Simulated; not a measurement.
An input for the program (InTe):

The input input.yaml:

```yaml
crystal:
  lattice:
    - [0.0, 3.08, 3.08]
    - [3.08, 0.0, 3.08]
    - [3.08, 3.08, 0.0]
  atoms:
    - { symbol: Te, position: [0.5, 0.5, 0.5] }
    - { symbol: In, position: [0.0, 0.0, 0.0] }
hamiltonian:
  xc: lda
  pseudopotentials: { kind: paw }
kpoints:
  mp_grid: { grid: [8, 8, 8] }
scf:
  occupations: { method: fermi_dirac, width: 0.05 }
output:
  eigenvalues: true
dielectric:
  method: response
```

Potentials or basis: built-in PAW.

Command:

```console
$ dft run input.yaml --threads 2 --pin off --max-ram 5632MiB --backend cpu --events-out ev --progress --plain --runs-dir out
```

Task: How does this run end?

Result: The run stopped without a result. It printed:

Output:

```text
Error: inconsistent input (total_charge, dielectric): the neutral cell has an odd electron count (29.000), which no filling of whole bands holds here — the response to a homogeneous field is an insulator's; give the cell's own charge, if that leaves an even count, or lock an odd total moment (magnetization.spin_polarized: true, magnetization.spin_locking.lock_magnetization: hard, an odd magnetization.initial_magnetization), or remove dielectric
```

The run behind this (2 atoms in its input) lasted 0.11 s of wall time on 2 threads of Arm Neoverse V1, with a peak memory of 0.093 GiB. The host was shared with other jobs. The program was a development build.
